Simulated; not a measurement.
# What a change of settings does to a run on ThS

The cell is COD entry 9008744, as deposited and not checked against the literature; nothing was relaxed. The listed cell was then made from it by scaling, straining or moving an atom.

First run: DFT, PBE, PAW with the program's default frozen-core files, scalar-relativistic.

```yaml
crystal:
  lattice:
    - [0.08523, 2.883615, 2.883615]
    - [2.883615, 0.08523, 2.883615]
    - [2.883615, 2.883615, 0.08523]
  atoms:
    - { symbol: Th, position: [0.0, 0.0, 0.0] }
    - { symbol: S, position: [0.5, 0.5, 0.5] }
kpoints:
  mp_grid: { grid: [7, 7, 7] }
scf:
  occupations: { method: fermi_dirac, width: 0.03 }
hamiltonian:
  xc: pbe
  pseudopotentials: { kind: paw }
output:
  forces: true
  stress: true
  eigenvalues: true
  efg: { contact_densities: true }
```

Result: converged; pressure 2.12 GPa; no gap on the k mesh; 6 SCF iterations.

Spin–orbit coupling is left out, though it moves levels of the heavy atoms by tenths of an eV or more.

The input is then changed:

```diff
@@ -14,4 +14,6 @@
   xc: pbe
   pseudopotentials: { kind: paw }
+  hubbard: { sites: [{ species: Th, l: f, u_eff: 4.0 }], double_counting: amf }
+  dispersion: d4
 output:
   forces: true
```

**Question.** What does the second run give?

**Answer.** It converged; pressure -1.53 GPa; no gap on the k mesh; 7 SCF iterations.

The results part of its log:

```
SCF 1 converged in 7 iterations: F = -14140.513658 eV  dr2 = 1.26e-8
  greatest PAW one-centre occupation: 0.977 electrons in one spin orbital (limit 2), on the Th atom at site 0 (counted from 0), in its partial waves of l = 0
SCF converged after 7 iterations
Free energy (F): -14140.513658 eV
Harris-Foulkes:  -14140.513658 eV  (|F-HF|=1.45e-9)
Internal energy: -14140.509207 eV  (E = F + TS)
E sigma→0 (E₀):  -14140.511433 eV
Entropy (-TS):   -0.004451 eV (-2.225 meV/atom)
Fermi energy:    15.222510 eV
--- Per-component energies (eV) ---
  E_band       = 24.127403
  E_kinetic    = 337.717483
  E_local      = -383.582137  (includes V_loc(G=0)·N_el)
  E_nonlocal   = 188.231646
  E_hartree    = 101.065535
  E_xc         = -487.837761
  E_vxc        = -267.719371  (∫ρ·V_xc dr)
  E_hubbard    = -0.009208  (on-site DFT+U / exact-exchange correction)
  E_vhub       = -0.018405  (the Hubbard potential's part of the band-sum identity)
  E_paw        = -12650.092891  (= ΣΔE_a)
  E_vpaw       = -52.631482  (= ΣTr[D̂ρ^β])
  E_aug_tail   = 0.000001  (compensation charges beyond the density's cutoff)
  E_ewald      = -1244.945365
  E_disp       = -1.056511  (pairwise vdW)
  E_smearing   = -0.004451  (= −TS)
  E_closure    = 0.000000  (closes the sum)
  Σ components = -14140.513658   (vs F -14140.513658, Δ=0.00e0)
DFT+U double counting: amf (around mean field; hamiltonian.hubbard.double_counting)
--- Forces (eV/Å), atoms counted from 1 ---
  atom   1  Th     0.00000000     0.00000000    -0.00000000
  atom   2  S     -0.00000000     0.00000000    -0.00000000
  max |Σ_I F_I| component: 4.21e-30 eV/Å
--- Stress (GPa, compression-positive) ---
       -1.532978      -0.629728      -0.629728
       -0.629728      -1.532978      -0.629728
       -0.629728      -0.629728      -1.532978
  P = ⅓ Tr σ = -1.5330 GPa (-15.330 kbar)
--- PAW observables at the nuclei: V_zz in 10²¹ V/m², potentials from the cell's mean, atoms counted from 1 ---
  atom   1  Th V_zz =    -1.549671   η = 0.0000   by run symmetry: allowed
            electrostatic potential = -20420.453890 V   contact ρ = 31074532.103659 e/Å³
  atom   2  S  V_zz =    +0.335326   η = 0.0000   by run symmetry: allowed
            electrostatic potential = -1642.674105 V   contact ρ = 19765.034182 e/Å³
--- Band table (eV; the first three rows and the last of 44) ---
  k-point 0: bands = ["-24.7034", "-2.5104", "-2.3812", "-2.3812", "0.2354", "10.9293", "11.0329", "11.0329", "14.2522", "14.8003", "14.8003", "15.8617", "15.8786"]
  k-point 1: bands = ["-24.6905", "-2.8791", "-2.5065", "-2.4049", "0.7945", "10.2938", "10.5070", "10.6487", "14.4124", "14.6552", "15.0902", "16.3364", "16.3624"]
  k-point 2: bands = ["-24.6612", "-3.6244", "-2.5355", "-2.4573", "1.7350", "9.0644", "9.7752", "9.9900", "14.6334", "15.3973", "15.7758", "16.8920", "16.9709"]
  k-point 43: bands = ["-24.6424", "-4.0320", "-2.6618", "-2.4898", "2.2216", "8.5595", "9.7603", "10.0804", "15.3247", "15.8897", "16.2827", "16.8220", "16.9937"]
Occupation matrices written to <dir>
```

Of two timed runs behind this (inputs of 2 atoms), the shorter took 3.8 s of wall time and the longer 4.2 s, on one thread of Intel Xeon 6975P-C (Granite Rapids), where recorded. Some hosts were shared with other jobs. The program was a development build.
